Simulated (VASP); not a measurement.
# CaGa2 in VASP: convergence with SIGMA

Input of the first run (SIGMA 0.3 eV); the others differ in this setting and in those tied to it:

INCAR

```
SYSTEM = CaGa2
PREC = Accurate ; ENCUT = 600
EDIFF = 1E-7 ; ISMEAR = 1
SIGMA = 0.3 ; LREAL = .False.
LASPH = .True. ; NELM = 60
ALGO = Normal ; ISIF = 2
LWAVE = .False. ; LCHARG = .False.
GGA = PE ; NBANDS = 25
```

File KPOINTS:

```
regular mesh
0
Gamma
  7 7 6
  0 0 0
```

File POSCAR:

```
CaGa2
1.0
    4.2388581123      0.0000000000      0.0000000000
   -2.1194290561      3.6709588083      0.0000000000
    0.0000000000      0.0000000000      4.4164090900
Ga Ca
2 1
Direct
    0.6666666667      0.3333333333      0.5000000000
    0.3333333333      0.6666666667      0.5000000000
    0.0000000000      0.0000000000      0.0000000000
```

Potentials or basis: VASP PAW PBE potentials, release 64 (Ga_d_GW, Ca_sv_GW).

Command:

```bash
$ cat potpaw_PBE.64/Ga_d_GW/POTCAR potpaw_PBE.64/Ca_sv_GW/POTCAR > POTCAR
$ mpirun -np 1 vasp_std > vasp.out
```

The cell comes from a database or a generator and needn't be the stable form of this composition.

Hardware: 1 thread of Intel(R) Xeon(R) Platinum 8559C (Emerald Rapids), on a shared host.

```csv
SIGMA,"energy less the tightest run, at zero smearing (meV/atom)",SCF cycles,CPU time (s),peak memory (GiB)
0.3 eV,-0.28,16,38,0.24
0.2 eV,0.19,16,36,0.24
0.15 eV,0.19,16,37,0.23
0.1 eV,0.09,16,34,0.23
0.05 eV,0.07,15,35,0.24
0.02 eV,-0.01,16,37,0.23
0.01 eV,0.00,16,35,0.23
```

Against the tightest run, the energy stays within 1 meV/atom from 0.3 eV on. Narrower smearing needs a denser k mesh, so at a fixed mesh the narrowest width isn't the most accurate. The tightest run that finished is the yardstick and may itself not be fully converged.
